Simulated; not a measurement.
**SrTl: straining the crystal, biaxial strain in the a-b plane**

One table from this session's results is given with a row withheld; the runs are named, their logs left out.

Method: DFT PBEsol, scalar-relativistic, plane waves, PAW.

2 further runs of the same task are left out: 2 set aside as unsound or not needed.

### The structure to begin with

It takes space group Pm-3m (No. 221, cubic). Conventional cell: a = 4.021 Å, b = 4.021 Å, c = 4.021 Å, α = 90.00°, β = 90.00°, γ = 90.00°. Sr (site symmetry m-3m) is surrounded by 8 Tl at 3.48 Å. Around Tl (site symmetry m-3m) lie 8 Sr at 3.48 Å.

Structure file:

```xyz
2
Lattice="4.0214 0.0000 0.0000 0.0000 4.0214 0.0000 0.0000 0.0000 4.0214" Properties=species:S:1:pos:R:3 pbc="T T T"
Sr    0.0000    0.0000    0.0000
Tl    2.0107    2.0107    2.0107
```

This cell was relaxed beforehand with the same method: volume 32.52 Å³/atom, gap on the mesh none (metal).

The first run:

Contents of input.yaml:

```yaml
crystal:
  lattice:
    - [4.0214328267, 0.0, 0.0]
    - [0.0, 4.0214328267, 0.0]
    - [0.0, 0.0, 4.0214328267]
  atoms:
    - { symbol: Sr, position: [0.0, 0.0, 0.0] }
    - { symbol: Tl, position: [0.5, 0.5, 0.5] }
basis:
  ecutwfc: 420
kpoints:
  mp_grid: { grid: [14, 14, 14] }
hamiltonian:
  xc: pbesol
scf:
  occupations: { method: gaussian, width: 0.1 }
output:
  forces: true
  stress: true
  eigenvalues: true
```

Command:

```console
$ dft run input.yaml --threads 1 --pin off --max-ram 2560MiB --backend cpu --events-out ev --progress --plain --runs-dir out
```

Steps of the session up to this table: The unstrained reference; The cell strained by -1.0 %; Strain +1.0 %; The cell strained by -2.0 %; The cell strained by +2.0 %; Strain -3.0 %; The cell strained by +3.0 %.

One of the session's tables, all rows but one given; the rest of the session is left out.

Lengths are those of the vectors of the cell that was run; stresses in GPa:

```
strain (%)  ΔE (meV/atom)  a (Å)  b (Å)  c (Å)
      -3.0            9.9  3.901  3.901  4.131
      -2.0            4.4  3.941  3.941  4.090
      -1.0              ?      ?      ?      ?
      +0.0            0.0  4.021  4.021  4.021
      +1.0            1.3  4.062  4.062  3.990
      +2.0            4.8  4.102  4.102  3.963
      +3.0           10.6  4.142  4.142  3.936
```

Estimate the missing values for strain (%) = -1.0.

Worked estimate for «ΔE (meV/atom)». A straight line through the neighbours (-2.0, 4.4) and (0.0, 0.0) gives 4.4 + (0.0 − 4.4) × (-1.0 + 2.0) / (0.0 + 2.0) = 2.2; a parabola fitted to 4 rows on both sides gives 1.1.

As computed: ΔE (meV/atom): 1.1; a (Å): 3.981; b (Å): 3.981; c (Å): 4.052. In «ΔE (meV/atom)» the line misses by +1.1 and the parabola by 0.0.

ΔE is over the unstrained cell. Stress in GPa, positive in compression, on the Cartesian axes of the input. 

Wall-clock times with 2 atoms in the input: PBEsol single point, 6.7 s; PBEsol cell relaxation (7 runs), 16 to 33 s each. They ran on one thread of Arm Neoverse V1 or Intel Xeon 6975P-C (Granite Rapids). This isn't a like-for-like benchmark. The hosts were shared, so the times are rough. The program was a development build.
